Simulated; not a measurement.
# SrHgGeSe$_{4}$ from LDA upwards

The starting cell is an entry of the Crystallography Open Database, a measured cell (2019, 293 K):

```
Sr Ge Hg Se
1.0
    10.83750    0.00000    0.00000
     0.00000    5.37280    3.31885
     0.00000   -5.37280    3.31885
Sr Ge Hg Se
2 2 2 8
Direct
  0.00000 0.25320 0.25320
  0.50000 0.25320 0.25320
  0.25000 0.95580 0.51940
  0.75000 0.51940 0.95580
  0.25000 0.52687 0.86097
  0.75000 0.86097 0.52687
  0.07626 0.18248 0.72152
  0.92374 0.72152 0.18248
  0.42374 0.18248 0.72152
  0.57626 0.72152 0.18248
  0.25000 0.96240 0.14460
  0.75000 0.14460 0.96240
  0.25000 0.55740 0.42860
  0.75000 0.42860 0.55740
```

Atoms and cell were relaxed at zero pressure with plane-wave PAW DFT (one set of PAW datasets, made under PBE, for all functionals; 420 eV, r2SCAN 500 eV; 4×4×4 Γ-centred mesh, fermi-dirac occupations of width 0.020 eV; no spin polarisation, no spin-orbit coupling, no dispersion correction), keeping the symmetry (Ama2, No. 40).

Four functionals were used, LDA, PBEsol, PBE and r2SCAN. Their relaxed conventional cells, unnamed:

```
run   a (Å)   b (Å)  c (Å)  volume (Å³/atom)
  A  10.682  10.543  6.535             26.28
  B  10.840  10.699  6.604             27.36
  C  10.942  10.853  6.716             28.48
  D  11.077  10.962  6.745             29.25
```

Question: Which run is LDA's and which PBE's?

Answer: A is LDA, which overbinds and gives the smallest cell, and D is PBE, as a rule the largest. Of the two between, B is PBEsol and C is r2SCAN, an order that varies from crystal to crystal. Formation energies in eV an atom: LDA -0.777, PBEsol -0.779, PBE -0.783, r2SCAN -0.916.

Caveats: each relaxation keeps the start's symmetry, so a distorted cell may lie lower; computed cells are at 0 K with fixed nuclei; no spin-orbit coupling, which moves formation energies of heavy elements; formation energies are at zero smearing against the elements' usual phases under the same functional, gases as free molecules, uncorrected.

Run times: 5 timed runs behind this (inputs of 14 atoms) took 2.7 to 4.9 min of wall time each (median 3.9 min), on 4 threads of Intel Xeon Platinum 8375C (Ice Lake). Launch command: `dft run input.yaml --threads 4 --pin off --max-ram 10240MiB --backend cpu --events-out ev --progress --plain --runs-dir out`. The hosts were shared, and the program was a development build.
